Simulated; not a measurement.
KMnF3:

```
CELL_PARAMETERS angstrom
4.18690 0.00000 0.00000
0.00000 4.18690 0.00000
0.00000 0.00000 4.18690
ATOMIC_POSITIONS crystal
K 0.50000 0.50000 0.50000
Mn 0.00000 0.00000 0.00000
F 0.50000 0.00000 0.00000
F 0.00000 0.50000 0.00000
F 0.00000 0.00000 0.50000
```

Base run:

```yaml
Program: an electronic-structure code
Functional: PBEsol
Potentials_or_basis: built-in PAW
Cutoff: "420 eV (not typed: the program's choice for these potentials)"
k_mesh: 5 × 5 × 5
Occupations: gaussian, width 0.05 eV
Spin: collinear spin, ferromagnetic start
Starting_moments: "[0.0, 4.0, 0.0, 0.0, 0.0] μB"
Hubbard_terms: Mn d U = 3 eV
```

Its results: band gap on the k mesh 2.38 eV, indirect (least direct gap 4.44 eV); pressure 0.7 GPa; net moment 5.00 μB per cell; site moments K +0.00; Mn +4.19; F +0.06 μB.

Q: The run is repeated on the same cell with these changes: functional from PBEsol to PBE; hubbard terms from Mn d U = 3 eV to none; hubbard projectors from ortho-atomic (the default) to none. What comes out?

A: Band gap on the k mesh 1.44 eV, indirect (least direct gap 2.18 eV); pressure 3.2 GPa; net moment 5.00 μB per cell; site moments K +0.00; Mn +4.16; F +0.08 μB.

Several settings changed at once, so the effect can't be laid on one alone.

Caveats: odd divisions of the mesh miss points on the zone boundary, where band edges often lie, so the gap on the mesh can be too wide; a cell with one magnetic atom can't hold antiferromagnetic order, which such compounds often take; the magnetic or orbital state may not be the lowest (some runs); the PAW data sets come from PBE, with cores solved anew for the run's functional, which leaves a small shift of forces and pressure (some runs).

A k mesh can miss the band edges.

Wall-clock times with 5 atoms in the input: PBE single point, 3.2 s; PBEsol+U single point, 5.7 s. They ran on 2 threads of Arm Neoverse V1. Launch command: `dft run input.yaml --threads 2 --pin off --max-ram 5632MiB --backend cpu --events-out ev --progress --plain --runs-dir out`. This isn't a like-for-like benchmark. The hosts were shared with other jobs. The program was a development build.
